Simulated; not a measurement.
# PbS (Cmcm): notebook

One crystal, PbS, is run at these levels: PBE+D3(BJ), PBE+D4, revPBE; tasks: relaxation of cell and atoms.

Everything below comes from runs of the program. Logs are shortened: lines on timing, memory, paths and dates and some standing lists are left out, and cuts for length are marked.

## (1) The crystal as given

It takes space group Cmcm (No. 63, orthorhombic). The conventional cell has a = 4.160 Å, b = 11.983 Å, c = 4.279 Å, α = 90.00°, β = 90.00°, γ = 90.00°. Around Pb (site symmetry m2m) lie 5 S at 2.69 to 2.99 Å. Around S (site symmetry m2m) lie 5 Pb at 2.69 to 2.99 Å.

Measurements of this composition are mostly on another form, of space group No. 225.

## (2) Relaxation of cell and atoms, PBE+D3(BJ)

input.yaml reads:

```yaml
crystal:
  lattice:
    - [2.079952695, -5.991296865, 0.0]
    - [2.079952695, 5.991296865, 0.0]
    - [0.0, 0.0, 4.27932094]
  atoms:
    - { symbol: Pb, position: [0.13056335, 0.86943665, 0.25] }
    - { symbol: Pb, position: [0.86943665, 0.13056335, 0.75] }
    - { symbol: S, position: [0.35479709, 0.64520291, 0.25] }
    - { symbol: S, position: [0.64520291, 0.35479709, 0.75] }
hamiltonian:
  xc: pbe
  pseudopotentials: { kind: paw }
  dispersion: d3bj
kpoints:
  mp_grid: { grid: [7, 7, 6] }
scf:
  occupations: { method: fermi_dirac, width: 0.05 }
output:
  forces: true
  stress: true
relax:
  f_tol: 0.01
  max_steps: 40
  cell: { stress_tol: 0.05 }
```

Potentials or basis: built-in PAW.

Started as:

```sh
$ dft run input.yaml --threads 2 --pin off --max-ram 5632MiB --backend cpu --events-out ev --progress --plain --runs-dir out
```

What it wrote:

```text
Warning: RAYON_NUM_THREADS=2 ignored (pool sized by the plan → 2); use --threads N
Engine: dft, x86_64-unknown-linux-gnu
Pseudopotentials: kind: paw
Pseudopotential: Pb, paw, valence charge 14, recommended cutoff 420 eV (normal), Pb.paw
Pseudopotential: S, paw, valence charge 6, recommended cutoff 420 eV (normal), S.paw
Functional definition: PBE
  parameter kappa = 0.804
  parameter beta = 0.06672455060314922
  exchange = pbe_x(kappa = kappa, mu = beta*pi^2/3)
  correlation = pbe_c(beta = beta)
Crystal: 4 atoms, lattice volume = 106.654 Å³
Basis set: ecut = 420 eV, 2077 PW (Γ), exchange–correlation on 90×90×60 points (8 copies of the dense FFT grid, shifted against one another)
Bands: 24, of which v1, the nominal top of the filled ones, is band 20 counted from 1 (19 counted from 0)
Symmetry: 8 space group operations
Space group: Cmcm (ITA 63), of the structure as read, at distance tolerance 4.7e-5 Å
k-points: 64 of 294
Non-local potential: Pb, projectors of the file, l = 0: 2, l = 1: 2, l = 2: 2, l = 3: 2
Non-local potential: S, projectors of the file, l = 0: 2, l = 1: 2, l = 2: 2
PAW form: soft (Blöchl's): semilocal exchange-correlation on the pseudo side does not see the compensation charge
PAW one-centre angular grid: Pb, 590 points (default); XC on 64 Gauss nodes
PAW one-centre angular grid: S, 110 points (default); XC on 64 Gauss nodes
Initial density: superposition of atomic densities (neutral atoms: chi_scale 0, normalization atom), corrected by the library's trained network
Initial wavefunctions: pseudopotential atomic-orbital guess
Functional: x = pbe(κ = 0.804, μ = 0.2195149727645171), c = pbe(β = 0.06672455060314922)
SCF iter   1: F=—  HF=-25620.350590 eV  |F-HF|=—  |Δ(HF+E_count)|=         —  Δρ=9.39e-4  dr2=8.92e-4  ethr=1.77e-3  ⟨swp⟩=7.0  Hψ=7705  notcnv=0
preconditioner: auto → Resta (q_TF=auto, 2.317 Å⁻¹)  ε∞=3.6  [insulator: Δε(μ)=1.261 eV  Ē_g=13.973 eV  σ=0.050 eV  W_gap=1.00  n_scr=26 (ndim 8)  ℏωp=22.7 eV  f_vac=0.000  D(μ)=0.00/eV (n_scr^D=0)  ε∞_Penn≈3.6]
SCF iter   2: F=—  HF=-25620.348625 eV  |F-HF|=—  |Δ(HF+E_count)|=   1.97e-3  Δρ=5.74e-4  dr2=3.91e-4  ethr=2.23e-6  ⟨swp⟩=2.1  Hψ=3352  notcnv=0
SCF iter   3: F=—  HF=-25620.348810 eV  |F-HF|=—  |Δ(HF+E_count)|=   1.86e-4  Δρ=2.57e-4  dr2=6.70e-5  ethr=9.78e-7  ⟨swp⟩=2.0  Hψ=2816  notcnv=0
SCF iter   4: F=—  HF=-25620.348747 eV  |F-HF|=—  |Δ(HF+E_count)|=   6.39e-5  Δρ=1.19e-4  dr2=1.36e-5  ethr=1.68e-7  ⟨swp⟩=2.3  Hψ=2839  notcnv=0
SCF iter   5: F=—  HF=-25620.348746 eV  |F-HF|=—  |Δ(HF+E_count)|=   6.68e-7  Δρ=2.10e-5  dr2=5.72e-7  ethr=3.39e-8  ⟨swp⟩=2.0  Hψ=2738  notcnv=0
SCF iter   6: F=—  HF=-25620.348746 eV  |F-HF|=—  |Δ(HF+E_count)|=   2.87e-7  Δρ=1.40e-5  dr2=2.03e-7  ethr=2.50e-10  ⟨swp⟩=5.3  Hψ=6569  notcnv=0
SCF iter   7: F=-25620.348746 eV  HF=-25620.348746 eV  |F-HF|=1.04e-8  |Δ(HF+E_count)|=   5.18e-8  Δρ=3.78e-6  dr2=1.33e-8  ethr=2.50e-10  ⟨swp⟩=4.8  Hψ=5724  notcnv=0
SCF 1 converged in 7 iterations: F = -25620.348746 eV  dr2 = 1.33e-8
relax step   1: F+E_penalty+E_count = -25620.34874607 eV  Δ(F+E_penalty+E_count) = +0.000e0 eV  max|allowed force component| = 9.555e-2 eV/Å  Δτ_max = 0.0000 Å  P = -1.002 GPa  Ω = 106.654 Å³  (7 SCF iters, dr2 threshold 1.00e-7 eV, accepted)
Crystal: 4 atoms, lattice volume = 99.570 Å³
Basis set: ecut = 420 eV, 1951 PW (Γ), exchange–correlation on 90×90×60 points (8 copies of the dense FFT grid, shifted against one another)
Initial density: handed on by an earlier stage of this run
Initial wavefunctions: those handed on with the density
iter 1 solved again at ethr=3.27e-5 eV; its pass at ethr=3.10e-3 eV (dr2=1.31e-2 eV) is discarded
SCF iter   1: F=—  HF=-25620.366405 eV  |F-HF|=—  |Δ(HF+E_count)|=         —  Δρ=2.88e-3  dr2=1.47e-2  ethr=3.27e-5  ⟨swp⟩=2.4  Hψ=11345  notcnv=0
preconditioner: auto → Resta (q_TF=auto, 2.344 Å⁻¹)  ε∞=3.8  [insulator: Δε(μ)=1.149 eV  Ē_g=14.060 eV  σ=0.050 eV  W_gap=1.00  n_scr=26 (ndim 8)  ℏωp=23.5 eV  f_vac=0.000  D(μ)=0.00/eV (n_scr^D=0)  ε∞_Penn≈3.8]
SCF iter   2: F=—  HF=-25620.363337 eV  |F-HF|=—  |Δ(HF+E_count)|=   3.07e-3  Δρ=1.47e-3  dr2=2.34e-3  ethr=3.27e-5  ⟨swp⟩=2.0  Hψ=2033  notcnv=0
SCF iter   3: F=—  HF=-25620.362921 eV  |F-HF|=—  |Δ(HF+E_count)|=   4.16e-4  Δρ=3.46e-4  dr2=1.35e-4  ethr=5.85e-6  ⟨swp⟩=2.0  Hψ=1981  notcnv=0
SCF iter   4: F=—  HF=-25620.362845 eV  |F-HF|=—  |Δ(HF+E_count)|=   7.59e-5  Δρ=7.42e-5  dr2=6.39e-6  ethr=3.37e-7  ⟨swp⟩=2.8  Hψ=2699  notcnv=0
SCF iter   5: F=—  HF=-25620.362847 eV  |F-HF|=—  |Δ(HF+E_count)|=   2.18e-6  Δρ=2.26e-5  dr2=5.11e-7  ethr=1.60e-8  ⟨swp⟩=2.8  Hψ=2942  notcnv=0
SCF iter   6: F=-25620.362848 eV  HF=-25620.362848 eV  |F-HF|=8.41e-9  |Δ(HF+E_count)|=   4.35e-7  Δρ=6.64e-6  dr2=5.01e-8  ethr=1.00e-9  ⟨swp⟩=4.7  Hψ=5497  notcnv=0
SCF 2 converged in 6 iterations: F = -25620.362848 eV  dr2 = 5.01e-8
relax step   2: F+E_penalty+E_count = -25620.36284752 eV  Δ(F+E_penalty+E_count) = -1.410e-2 eV  max|allowed force component| = 8.024e-2 eV/Å  Δτ_max = 0.0758 Å  P = +0.893 GPa  Ω = 99.570 Å³  energy of the carried Pulay correction = +7.274e-4 eV  (6 SCF iters, dr2 threshold 4.00e-7 eV, accepted)
Crystal: 4 atoms, lattice volume = 102.543 Å³
Basis set: ecut = 420 eV, 1991 PW (Γ), exchange–correlation on 90×90×60 points (8 copies of the dense FFT grid, shifted against one another)
[... 16 lines left out ...]
SCF iter   4: F=—  HF=-25620.370731 eV  |F-HF|=—  |Δ(HF+E_count)|=   9.36e-5  Δρ=1.99e-5  dr2=5.68e-7  ethr=2.03e-8  ⟨swp⟩=3.0  Hψ=2828  notcnv=0
SCF iter   5: F=-25620.370732 eV  HF=-25620.370732 eV  |F-HF|=3.59e-8  |Δ(HF+E_count)|=   2.34e-7  Δρ=6.43e-6  dr2=3.72e-8  ethr=3.39e-10  ⟨swp⟩=5.0  Hψ=6092  notcnv=0
SCF 4 converged in 5 iterations: F = -25620.370732 eV  dr2 = 3.72e-8
relax step   4: F+E_penalty+E_count = -25620.37073164 eV  Δ(F+E_penalty+E_count) = +6.341e-4 eV  max|allowed force component| = 6.868e-2 eV/Å  Δτ_max = 0.0181 Å  P = -0.452 GPa  Ω = 102.687 Å³  energy of the carried Pulay correction = +4.013e-4 eV  (5 SCF iters, dr2 threshold 1.35e-7 eV, rejected (line search))
[... 12 lines left out ...]
relax step   5: F+E_penalty+E_count = -25620.37217814 eV  Δ(F+E_penalty+E_count) = -8.124e-4 eV  max|allowed force component| = 7.035e-3 eV/Å  Δτ_max = 0.0104 Å  P = -0.039 GPa  Ω = 102.283 Å³  energy of the carried Pulay correction = +4.430e-4 eV  (8 SCF iters, accepted)
[... 8 lines left out ...]
relax step   6: F+E_penalty+E_count = -25620.37233890 eV  Δ(F+E_penalty+E_count) = -1.608e-4 eV  max|allowed force component| = 6.951e-4 eV/Å  Δτ_max = 0.0045 Å  P = +0.002 GPa  Ω = 102.074 Å³  energy of the carried Pulay correction = +4.646e-4 eV  (4 SCF iters, dr2 threshold 4.82e-8 eV, accepted)
Initial wavefunctions: pseudopotential atomic-orbital guess (no wavefunctions were taken with the density)
iter 1 solved again at ethr=2.28e-7 eV; its pass at ethr=3.10e-3 eV (dr2=9.12e-5 eV) is discarded
SCF iter   1: F=—  HF=-25620.371965 eV  |F-HF|=—  |Δ(HF+E_count)|=         —  Δρ=5.63e-5  dr2=6.19e-7  ethr=2.28e-7  ⟨swp⟩=3.3  Hψ=12316  notcnv=0
preconditioner: auto → Resta (q_TF=auto, 2.334 Å⁻¹)  ε∞=3.7  [insulator: Δε(μ)=1.217 eV  Ē_g=14.042 eV  σ=0.050 eV  W_gap=1.00  n_scr=26 (ndim 8)  ℏωp=23.2 eV  f_vac=0.000  D(μ)=0.00/eV (n_scr^D=0)  ε∞_Penn≈3.7]
SCF iter   2: F=—  HF=-25620.371875 eV  |F-HF|=—  |Δ(HF+E_count)|=   9.07e-5  Δρ=2.81e-5  dr2=1.33e-7  ethr=1.55e-9  ⟨swp⟩=2.0  Hψ=2769  notcnv=0
SCF iter   3: F=—  HF=-25620.371875 eV  |F-HF|=—  |Δ(HF+E_count)|=   1.82e-7  Δρ=4.47e-6  dr2=5.47e-9  ethr=3.32e-10  ⟨swp⟩=2.0  Hψ=2642  notcnv=0
SCF iter   4: F=—  HF=-25620.371875 eV  |F-HF|=—  |Δ(HF+E_count)|=   5.63e-9  Δρ=5.23e-7  dr2=3.71e-10  ethr=1.37e-11  ⟨swp⟩=2.6  Hψ=2562  notcnv=0
SCF iter   5: F=—  HF=-25620.371875 eV  |F-HF|=—  |Δ(HF+E_count)|=  5.46e-11  Δρ=1.76e-7  dr2=4.26e-11  ethr=1.00e-12  ⟨swp⟩=5.5  Hψ=6193  notcnv=0
SCF iter   6: F=-25620.371875 eV  HF=-25620.371875 eV  |F-HF|=0.00e0  |Δ(HF+E_count)|=  1.82e-11  Δρ=4.08e-8  dr2=2.65e-12  ethr=1.00e-12  ⟨swp⟩=4.5  Hψ=5016  notcnv=0
SCF 7 converged in 6 iterations: F = -25620.371875 eV  dr2 = 2.65e-12
relax step   7: F+E_penalty+E_count = -25620.37187484 eV  Δ(F+E_penalty+E_count) = +4.641e-4 eV  max|allowed force component| = 7.160e-4 eV/Å  Δτ_max = 0.0000 Å  P = +0.001 GPa  Ω = 102.074 Å³  stress off target by 1.14e-2 GPa  SCF on the basis re-selected at this cell (its energy is not comparable with the rows above)  (6 SCF iters)
basis re-selected at this cell: Δ(F+E_penalty+E_count) = +4.641e-4 eV, ΔP = -0.001 GPa vs the last step (what re-selecting the basis moved, of the pressure what is left beyond the Pulay correction that the steps carried, after the strain that the cell walked since its last selection, with what the two solves' SCF thresholds leave and, on support functions, any second-order correction that the steps lacked; it is no measure of the basis error at this ecutwfc). This SCF's stress stands 1.14e-2 GPa from its target on what of the cell is left free (relax.cell.stress_tol is 5.00e-2 GPa) and its largest allowed force component is 7.16e-4 eV/Å (relax.f_tol is 1.00e-2 eV/Å): within both
SCF converged after 6 iterations
Free energy (F): -25620.371875 eV
Harris-Foulkes:  -25620.371875 eV  (|F-HF|=0.00e0)
Internal energy: -25620.371875 eV  (E = F + TS)
E sigma→0 (E₀):  -25620.371875 eV
Entropy (-TS):   -0.000000 eV (-0.000 meV/atom)
Fermi energy:    8.696495 eV
--- Per-component energies (eV) ---
  E_band       = -102.741946
  E_kinetic    = 788.478557
  E_local      = -2427.051315  (includes V_loc(G=0)·N_el)
  E_nonlocal   = 757.377515
  E_hartree    = 946.471100
  E_xc         = -636.688951
  E_vxc        = -440.669095  (∫ρ·V_xc dr)
  E_paw        = -22008.642095  (= ΣΔE_a)
  E_vpaw       = -673.819880  (= ΣTr[D̂ρ^β])
  E_aug_tail   = 0.000096  (compensation charges beyond the density's cutoff)
  E_ewald      = -3038.886778
  E_disp       = -1.430004  (pairwise vdW)
  E_smearing   = -0.000000  (= −TS)
  E_closure    = -0.000000  (closes the sum)
  Σ components = -25620.371875   (vs F -25620.371875, Δ=0.00e0)
--- Forces (eV/Å), atoms counted from 1 ---
  atom   1  Pb     0.00000000     0.00062961    -0.00000000
  atom   2  Pb     0.00000000    -0.00062961     0.00000000
  atom   3  S      0.00000000    -0.00071598     0.00000000
  atom   4  S      0.00000000     0.00071598    -0.00000000
  max |Σ_I F_I| component: 1.08e-19 eV/Å
--- Stress (GPa, compression-positive) ---
        0.011351       0.000000       0.000000
        0.000000      -0.010492      -0.000000
        0.000000      -0.000000       0.003065
  P = ⅓ Tr σ = 0.0013 GPa (0.013 kbar)
--- Relaxed structure (6 steps of the walk, 5 accepted, 1 SCFs on fresh bases) ---
  F+E_penalty+E_count = -25620.37187484 eV   max|allowed force component| = 7.160e-4 eV/Å   (the final SCF, on the basis selected at the relaxed cell)
  cell:  # Å, volume = 102.0739 Å³
    - [2.055467435161919, -5.817524191365043, 0.0]
    - [2.055467435161919, 5.817524191365043, 0.0]
    - [0.0, 0.0, 4.26811473578408]
  atoms:
    - { symbol: Pb, position: [0.1269186643447765, 0.8730813356552235, 0.25] }
    - { symbol: Pb, position: [0.8730813356552235, 0.1269186643447765, 0.7500000000000001] }
    - { symbol: S, position: [0.359344820127665, 0.640655179872335, 0.25] }
    - { symbol: S, position: [0.640655179872335, 0.359344820127665, 0.7500000000000001] }
```

Wall time 65 s (2 threads of AMD EPYC (Zen 3), shared host); peak memory 0.5 GiB.

Results:

```
Free energy                            : -25620.3719 eV
Relaxed volume                         : 25.52 Å³/atom
Relaxed cell                           : a = 6.170 Å, b = 6.170 Å, c = 4.268 Å, α = 90.00°, β = 90.00°, γ = 141.08°
Space group after relaxing (to 0.05 Å) : Cmcm (No. 63)
Energy gained by relaxing              : 5.8 meV/atom
Ionic steps                            : 6
Pressure after relaxing                : 0.0 GPa
Band gap on the k mesh                 : 1.22 eV
```

Step by step:
```csv
step,energy change (eV),largest force (eV/Å),volume (Å³)
1,0.0000,0.0955,106.65
2,-0.0141,0.0802,99.57
3,-0.0226,0.0466,102.54
4,-0.0234,0.0070,102.28
5,-0.0236,0.0007,102.07
6,-0.0231,0.0007,102.07
```

Final structure:
```
Pb S
1.0
     2.05547   -5.81752    0.00000
     2.05547    5.81752    0.00000
     0.00000    0.00000    4.26811
Pb S
2 2
Direct
  0.12692 0.87308 0.25000
  0.87308 0.12692 0.75000
  0.35934 0.64066 0.25000
  0.64066 0.35934 0.75000
```

Caveat: odd divisions of the mesh miss points on the zone boundary, where band edges often lie, so the gap on the mesh can be too wide; the plane-wave basis is chosen anew once the cell has moved, so the energies of steps on either side of that aren't comparable; spin-orbit coupling is left out, which as a rule narrows the gap of such compounds by several tenths of an eV. A k mesh can miss the band edges.

## (3) Relaxation of cell and atoms, PBE+D4

Changes to input.yaml since step 2:

```diff
@@ -13,3 +13,3 @@
   pseudopotentials: { kind: paw }
-  dispersion: d3bj
+  dispersion: d4
 kpoints:
```

Potentials or basis: built-in PAW.

Started as:

```sh
$ dft run input.yaml --threads 2 --pin off --max-ram 5632MiB --backend cpu --events-out ev --progress --plain --runs-dir out
```

It took 72 s on 2 threads of AMD EPYC (Zen 3), shared host; peak memory 0.5 GiB.

Results (log left out):

```
Free energy                            : -25620.5008 eV
Relaxed volume                         : 25.56 Å³/atom
Relaxed cell                           : a = 6.172 Å, b = 6.172 Å, c = 4.271 Å, α = 90.00°, β = 90.00°, γ = 141.08°
Space group after relaxing (to 0.05 Å) : Cmcm (No. 63)
Energy gained by relaxing              : 5.4 meV/atom
Ionic steps                            : 6
Pressure after relaxing                : 0.0 GPa
Band gap on the k mesh                 : 1.23 eV
```

Step by step:
```
step  energy change (eV)  largest force (eV/Å)  volume (Å³)
   1              0.0000                0.0949       106.65
   2             -0.0156                0.0697       100.21
   3             -0.0209                0.0494       102.70
   4             -0.0219                0.0100       102.35
   5             -0.0220                0.0002       102.22
   6             -0.0215                0.0002       102.22
```

Final structure:
```xyz
4
Lattice="2.0564 -5.8193 0.0000 2.0564 5.8193 0.0000 0.0000 0.0000 4.2711" Properties=species:S:1:pos:R:3 pbc="T T T"
Pb    2.0564    4.3403    1.0678
Pb    2.0564   -4.3403    3.2033
S     2.0564    1.6366    1.0678
S     2.0564   -1.6366    3.2033
```

Caveat: odd divisions of the mesh miss points on the zone boundary, where band edges often lie, so the gap on the mesh can be too wide; the plane-wave basis is chosen anew once the cell has moved, so the energies of steps on either side of that aren't comparable; spin-orbit coupling is left out, which as a rule narrows the gap of such compounds by several tenths of an eV.

## (4) Relaxation of cell and atoms, revPBE

Changes to input.yaml since step 3:

```diff
@@ -11,5 +11,4 @@
 hamiltonian:
-  xc: pbe
+  xc: revpbe
   pseudopotentials: { kind: paw }
-  dispersion: d4
 kpoints:
@@ -21,2 +20,6 @@
   stress: true
+  write_density: true
+  write_potential: true
+  elf: true
+  volumetric_format: npy
 relax:
```

Started as:

```sh
$ dft run input.yaml --threads 2 --pin off --max-ram 5632MiB --backend cpu --events-out ev --progress --plain --runs-dir out
```

It took 3.4 min on 2 threads of AMD EPYC (Zen 3), shared host; peak memory 0.62 GiB.

It converged, with:

```
Free energy                            : -25645.7922 eV
Relaxed volume                         : 40.05 Å³/atom
Relaxed cell                           : a = 8.959 Å, b = 8.959 Å, c = 4.293 Å, α = 90.00°, β = 90.00°, γ = 152.29°
Space group after relaxing (to 0.05 Å) : Cmcm (No. 63)
Energy gained by relaxing              : 27.7 meV/atom
Ionic steps                            : 21
Pressure after relaxing                : 0.0 GPa
Largest force after relaxing           : 0.004 eV/Å
Band gap on the k mesh                 : 1.72 eV, indirect (least direct gap 1.73 eV)
```

Forces in eV/Å, atoms in the order of the input:
```
Pb   0.000  0.004  0.000
Pb   0.000 -0.004  0.000
S    0.000 -0.002  0.000
S    0.000  0.002  0.000
```

The path:
```csv
step,energy change (eV),largest force (eV/Å),volume (Å³)
1,0.0000,0.1245,106.65
2,-0.0540,0.0967,117.82
3,-0.0675,0.0232,117.93
4,-0.0734,0.0454,119.62
5,-0.0774,0.0454,122.24
6,-0.0817,0.0191,126.49
7,-0.0822,0.0067,127.79
8,-0.0822,0.0027,128.67
9,-0.0892,0.0039,128.67
10,-0.0936,0.0097,131.95
11,-0.0994,0.0457,137.73
12,-0.1022,0.0200,140.60
13,-0.1035,0.0727,145.59
14,-0.1043,0.0049,146.64
15,-0.1045,0.0010,146.49
16,-0.1074,0.0016,146.49
17,-0.1087,0.0185,150.39
18,-0.1095,0.0348,155.74
19,-0.1098,0.0120,158.48
20,-0.1098,0.0041,160.22
21,-0.1108,0.0041,160.22
```

Final structure:
```
Pb S
1.0
     2.14511   -8.69830    0.00000
     2.14511    8.69830    0.00000
     0.00000    0.00000    4.29330
Pb S
2 2
Direct
  0.16936 0.83064 0.25000
  0.83064 0.16936 0.75000
  0.32461 0.67539 0.25000
  0.67539 0.32461 0.75000
```

Levels at points of the mesh, in eV from the valence-band top:
| k point | band 18 | band 19 | band 20 | band 21 | band 22 | band 23 |
| --- | --- | --- | --- | --- | --- | --- |
| (0.00, 0.00, 0.00) | -1.34 | -1.34 | -0.34 | 2.77 | 3.98 | 5.02 |
| (0.00, 0.00, -0.50) | -1.03 | -0.19 | -0.19 | 1.94 | 1.94 | 2.96 |

Caveat: the volume moved by over 15 %; odd divisions of the mesh miss points on the zone boundary, where band edges often lie, so the gap on the mesh can be too wide; the plane-wave basis is chosen anew once the cell has moved, so the energies of steps on either side of that aren't comparable; spin-orbit coupling is left out, which as a rule narrows the gap of such compounds by several tenths of an eV; the PAW data sets come from PBE, with cores solved anew for the run's functional, which leaves a small shift of forces and pressure. A k mesh can miss the band edges.

## (5) Summary

```tsv
level	gap on the mesh (eV)	pressure (GPa)	relaxed volume (Å³/atom)
PBE+D3(BJ)	1.22	0.0	25.52
PBE+D4	1.23	0.0	25.56
revPBE	1.72	0.0	40.05
```

Alike in all rows: task relaxation of cell and atoms; potentials or basis built-in PAW; no spin polarisation; cell relaxed; k mesh 7 × 7 × 6; cutoff (eV) 420; smearing fermi-dirac 0.05 eV.

Caveats: odd divisions of the mesh miss points on the zone boundary, where band edges often lie, so the gap on the mesh can be too wide; the plane-wave basis is chosen anew once the cell has moved, so the energies of steps on either side of that aren't comparable; spin-orbit coupling is left out, which as a rule narrows the gap of such compounds by several tenths of an eV; the volume moved by over 15 % (some runs); the PAW data sets come from PBE, with cores solved anew for the run's functional, which leaves a small shift of forces and pressure (some runs).

Absolute energies hang on the potentials; compare differences alone.
